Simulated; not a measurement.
Input and command of a calculation (plane waves; scalar-relativistic PAW potentials unless the input names others):

```yaml
crystal:
  lattice:
    - [3.8921355762, 0.0, 0.0]
    - [0.0, 3.8921355762, 0.0]
    - [0.0, 0.0, 7.2038807783]
  atoms:
    - { symbol: Bi, position: [0.5, 0.0, 0.324030691] }
    - { symbol: Bi, position: [0.0, 0.5, 0.675969309] }
    - { symbol: Cl, position: [0.0, 0.5, 0.1424134293] }
    - { symbol: Cl, position: [0.5, 0.0, 0.8575865707] }
    - { symbol: O, position: [0.0, 0.0, 0.5] }
    - { symbol: O, position: [0.5, 0.5, 0.5] }
basis:
  ecutwfc: 420
kpoints:
  mp_grid: { grid: [6, 6, 4] }
hamiltonian:
  xc: pbe
  hubbard: { sites: [{ species: Bi, l: p, u_eff: 40.0 }] }
scf:
  occupations: { method: gaussian, width: 0.02 }
  max_iter: 60
output:
  forces: true
  eigenvalues: true
  stress: true
```

```bash
dft run input.yaml --threads 1 --pin off --max-ram 2560MiB --backend cpu --events-out ev --progress --plain --runs-dir out
```

Abridged log:
```
Basis set: ecut = 420 eV, 2153 PW (Γ), exchange–correlation on 54×54×100 points (8 copies of the dense FFT grid, shifted against one another)
Bands: 34, of which v1, the nominal top of the filled ones, is band 28 counted from 1 (27 counted from 0)
Symmetry: 16 space group operations
k-points: 30 of 144
SCF iter   1: F=—  HF=-28029.793832 eV  |F-HF|=—  |Δ(HF+E_count)|=         —  Δρ=4.40e-2  dr2=2.04e0  ethr=3.10e-3  ⟨swp⟩=6.6  Hψ=4100  notcnv=0
SCF iter   2: F=—  HF=-28040.885240 eV  |F-HF|=—  |Δ(HF+E_count)|=    1.11e1  Δρ=5.22e-2  dr2=3.94e0  ethr=3.10e-3  ⟨swp⟩=4.4  Hψ=2302  notcnv=0  defer=52
SCF iter   3: F=—  HF=-28053.158461 eV  |F-HF|=—  |Δ(HF+E_count)|=    1.23e1  Δρ=3.07e-2  dr2=1.68e0  ethr=3.10e-3  ⟨swp⟩=3.5  Hψ=2035  notcnv=0  defer=58
SCF iter   4: F=—  HF=-28057.784173 eV  |F-HF|=—  |Δ(HF+E_count)|=    4.63e0  Δρ=1.09e-2  dr2=8.70e-2  ethr=2.99e-3  ⟨swp⟩=4.1  Hψ=2348  notcnv=0  defer=55
SCF iter   5: F=—  HF=-28057.770309 eV  |F-HF|=—  |Δ(HF+E_count)|=   1.39e-2  Δρ=3.07e-3  dr2=1.69e-2  ethr=1.55e-4  ⟨swp⟩=3.5  Hψ=2428  notcnv=0  defer=54
SCF iter   6: F=—  HF=-28057.778019 eV  |F-HF|=—  |Δ(HF+E_count)|=   7.71e-3  Δρ=2.26e-3  dr2=6.32e-3  ethr=3.03e-5  ⟨swp⟩=3.4  Hψ=1907  notcnv=0  defer=54
SCF iter   7: F=—  HF=-28057.779498 eV  |F-HF|=—  |Δ(HF+E_count)|=   1.48e-3  Δρ=3.12e-4  dr2=2.59e-4  ethr=1.13e-5  ⟨swp⟩=3.4  Hψ=2338  notcnv=0  defer=54
SCF iter   8: F=—  HF=-28057.779777 eV  |F-HF|=—  |Δ(HF+E_count)|=   2.79e-4  Δρ=1.71e-4  dr2=6.02e-5  ethr=4.63e-7  ⟨swp⟩=3.4  Hψ=2112  notcnv=0  defer=54
SCF iter   9: F=—  HF=-28057.779751 eV  |F-HF|=—  |Δ(HF+E_count)|=   2.63e-5  Δρ=6.36e-5  dr2=6.85e-6  ethr=1.08e-7  ⟨swp⟩=3.6  Hψ=2138  notcnv=0  defer=54
SCF iter  10: F=—  HF=-28057.779761 eV  |F-HF|=—  |Δ(HF+E_count)|=   1.04e-5  Δρ=2.32e-5  dr2=7.14e-7  ethr=1.22e-8  ⟨swp⟩=3.7  Hψ=2335  notcnv=0  defer=54
SCF iter  11: F=-28057.779762 eV  HF=-28057.779762 eV  |F-HF|=1.61e-9  |Δ(HF+E_count)|=   9.68e-8  Δρ=2.38e-6  dr2=8.00e-9  ethr=1.79e-10  ⟨swp⟩=18.7  Hψ=9291  notcnv=0
SCF 1 converged in 11 iterations: F = -28057.779762 eV  dr2 = 8.00e-9
SCF converged after 11 iterations
Free energy (F): -28057.779762 eV
Harris-Foulkes:  -28057.779762 eV  (|F-HF|=1.61e-9)
Internal energy: -28057.779762 eV  (E = F + TS)
E sigma→0 (E₀):  -28057.779762 eV
Fermi energy:    13.443297 eV
--- Forces (eV/Å), atoms counted from 1 ---
  atom   1  Bi     0.00000000     0.00000000    -0.15562201
  atom   2  Bi     0.00000000     0.00000000     0.15562201
  atom   3  Cl     0.00000000     0.00000000    -1.10932348
  atom   4  Cl     0.00000000     0.00000000     1.10932348
  atom   5  O      0.00000000     0.00000000     0.00000000
  atom   6  O      0.00000000     0.00000000     0.00000000
--- Stress (GPa, compression-positive) ---
       38.725629       0.000000       0.000000
        0.000000      38.725629       0.000000
        0.000000       0.000000      23.015964
  P = ⅓ Tr σ = 33.4891 GPa (334.891 kbar)
Occupation matrices written to <dir>
```

What should be changed?

The fault is an enormous or negative U (hamiltonian.hubbard: not typed → {"sites": [{"species": "Bi", "l": "p", "u_eff": 40.0}]}, the first being the value of the sound run). Setting it back cures it. The run converged all the same, with an energy at zero smearing 5.3 eV/atom above the reference's (the Hamiltonian itself differs), pressure 33.49 GPa, largest force 1.109 eV/Å, gap on the mesh 3.44 eV, so convergence alone doesn't show that an input is right. A reference run on usual settings, whose relaxation ended at this geometry, converged, and the end of its own relaxation has pressure 4.21 GPa, largest force 0.000 eV/Å, gap on the mesh 2.72 eV (its cell was held, or driven to that pressure on purpose).

It took 12 s on 1 thread of Arm Neoverse V2 (shared host), peak memory 0.45 GiB.